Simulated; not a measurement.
A plane-wave DFT run (scalar-relativistic PAW potentials unless the input names others): input and command.

```yaml
crystal:
  lattice:
    - [3.5922573171, 0.0, 0.0]
    - [0.0, 5.9463243667, 0.0]
    - [0.0, 0.0, 26.4069490096]
  atoms:
    - { symbol: S, position: [0.0, 0.2437980662, 0.2840161503] }
    - { symbol: Hf, position: [0.5, 0.0, 0.3232859412] }
    - { symbol: S, position: [0.0, 0.7562019338, 0.362555732] }
    - { symbol: S, position: [0.5, 0.2437980662, 0.4018255229] }
    - { symbol: Hf, position: [0.0, 0.0, 0.4410953137] }
    - { symbol: S, position: [0.5, 0.7562019338, 0.4803651046] }
    - { symbol: S, position: [0.0, 0.2437980662, 0.5196348954] }
    - { symbol: Hf, position: [0.5, 0.0, 0.5589046863] }
    - { symbol: S, position: [0.0, 0.7562019338, 0.5981744771] }
    - { symbol: S, position: [0.5, 0.2437980662, 0.637444268] }
    - { symbol: Hf, position: [0.0, 0.0, 0.6767140588] }
    - { symbol: S, position: [0.5, 0.7562019338, 0.7159838497] }
basis:
  ecutwfc: 420
kpoints:
  mp_grid: { grid: [7, 5, 1] }
hamiltonian:
  xc: pbesol
scf:
  max_iter: 80
output:
  forces: true
  eigenvalues: true
  stress: true
efield:
  axis: 3
  dipole_correction: true
  ramp_width: 0.04
```

```bash
dft run input.yaml --threads 1 --pin off --max-ram 2560MiB --backend cpu --events-out ev --progress --plain --runs-dir out
```

What is wrong with this input?

The program refuses it, because of no occupation method (scf.occupations: {"method": "gaussian", "width": 0.05} → not typed). With the sound run's settings it is accepted.

Abridged log:
```
Error: YAML parse error: `scf.occupations.method` is required: fixed only where the cell keeps a band gap throughout the run, explicit beside scf.occupations.values (under evaluate: without them), else a smearing such as fermi_dirac (scf.occupations.width is optional; its entry in the input reference gives the default)
```